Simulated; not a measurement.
## SiO2 (I-42d), random displacements

Method: DFT r2SCAN, scalar-relativistic, plane waves, PAW. Settings: plane waves to 500 eV, k-mesh 6×6×6 (Γ-centred), Gaussian smearing 0.05 eV. No spin polarisation. Energies are free energies at this smearing, counted from the undisturbed cell; pressure is positive in compression.

Reference structure (relaxed at this level; this form isn't the usual structure):

```
Si O
1.0
    -2.47324    2.47324    3.65636
     2.47324   -2.47324    3.65636
     2.47324    2.47324   -3.65636
Si O
2 4
Direct
  0.00000 0.00000 0.00000
  0.75000 0.25000 0.50000
  0.97317 0.62500 0.84817
  0.37500 0.22317 0.34817
  0.77683 0.12500 0.15183
  0.87500 0.02683 0.65183
```

After a displacement of all atoms with no net shift and a strain of the cell, the run gives ΔE = 436.8 meV/atom; stress (xx, yy, zz, yz, xz, xy; compression positive) (23.02, 5.96, 14.23, -7.09, 2.21, -1.27) GPa; gap on the mesh 6.20 eV.

| atom | Fx (eV/Å) | Fy | Fz |
| --- | --- | --- | --- |
| Si1 | 0.974 | -5.878 | 2.631 |
| Si2 | 8.269 | -5.271 | 0.565 |
| O3 | -6.218 | 0.806 | -3.613 |
| O4 | 0.573 | 4.145 | 3.157 |
| O5 | -2.868 | -2.621 | 3.166 |
| O6 | -0.730 | 8.817 | -5.906 |

Which displacements (Å, in the unstrained cell) and strain were applied?

```csv
atom,ux,uy,uz
Si1,0.05,0.13,-0.01
Si2,-0.10,0.05,-0.03
O3,0.05,-0.12,0.07
O4,0.02,-0.02,-0.03
O5,-0.07,0.05,-0.12
O6,0.05,-0.10,0.12
```
Strain (Voigt, engineering shear): (-0.0464, 0.0779, -0.0166, -0.0145, 0.0110, -0.0310).

Cost: 1 run of about 1 core-minutes, on AMD EPYC 7R43 (Zen 3) (shared hosts).